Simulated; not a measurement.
Computed with DFT PBE, scalar-relativistic, plane waves, PAW. All cells share a 420 eV cutoff and Γ-centred k meshes spaced at most about 0.3 Å⁻¹ (about 0.25 or finer for metals, 2π included). No spin polarisation in the final relaxations.

All energies are static (0 K, no zero-point motion).

Two forms of SiRu2 were relaxed alike.

A.

```
CELL_PARAMETERS angstrom
2.82936 0.00000 0.00000
-1.41468 2.45030 0.00000
0.00000 0.00000 6.10738
ATOMIC_POSITIONS crystal
Si 0.66667 0.33333 0.50000
Ru 0.33333 0.66667 0.20927
Ru 0.33333 0.66667 0.79073
```

B.

```
CELL_PARAMETERS angstrom
5.30379 0.00000 0.00000
0.00000 4.03007 0.00000
0.00000 0.00000 7.44248
ATOMIC_POSITIONS crystal
Si 0.29920 0.25000 0.90176
Si 0.70080 0.75000 0.09824
Si 0.79920 0.25000 0.59824
Si 0.20080 0.75000 0.40176
Ru 0.51399 0.75000 0.78792
Ru 0.48601 0.25000 0.21208
Ru 0.01399 0.75000 0.71208
Ru 0.98601 0.25000 0.28792
Ru 0.83337 0.25000 0.93485
Ru 0.16663 0.75000 0.06515
Ru 0.33337 0.25000 0.56515
Ru 0.66663 0.75000 0.43485
```

Question: Which would you expect to be lower, and how large is the difference?

Answer: B is lower, by 0.37 eV/atom. A has space group P-6m2 (No. 187), 14.1 Å³/atom and no gap on its mesh; B has space group Pnma (No. 62), 13.3 Å³/atom and no gap. Counting Si atoms around Ru (those within 1.25 times the shortest such distance or 1.15 times the sum of covalent radii; a plus sign parts nearer from farther groups; a slash parts the counts of unlike sites), A has Ru 3 and B has Ru 3+2/4+1. The denser one is the lower, and pressure would at first widen the difference. In A, Si has 6 Ru at 2.41 Å and 6 Si at 2.83 Å; Ru is surrounded by 3 Si at 2.41 Å, 1 Ru at 2.56 Å and 6 Ru at 2.83 Å. In B, Si is surrounded by 7 Ru at 2.46–2.51 Å and 3 Ru at 2.84–2.89 Å; Ru on its first site is surrounded by 3 Si at 2.46–2.51 Å, 8 Ru at 2.71–2.85 Å and 2 Si at 2.89 Å; Ru on its second site has 4 Si at 2.46–2.51 Å, 8 Ru at 2.75–2.85 Å and 1 Si at 2.84 Å. Origin: A was invented; B is a Materials Project cell, relaxed.

Cells relaxed within their symmetry can be saddle points.

Timing: of two of the runs behind this (PBE cell relaxation; inputs of 3 to 12 atoms), the shorter needed 63 s of wall time and the longer 8.3 min, on one thread of Intel Xeon Platinum 8488C (Sapphire Rapids). Launch command: `dft run input.yaml --threads 1 --pin off --max-ram 2560MiB --backend cpu --events-out ev --progress --plain --runs-dir out`. The hosts were shared, so the times are rough. The program was a development build.
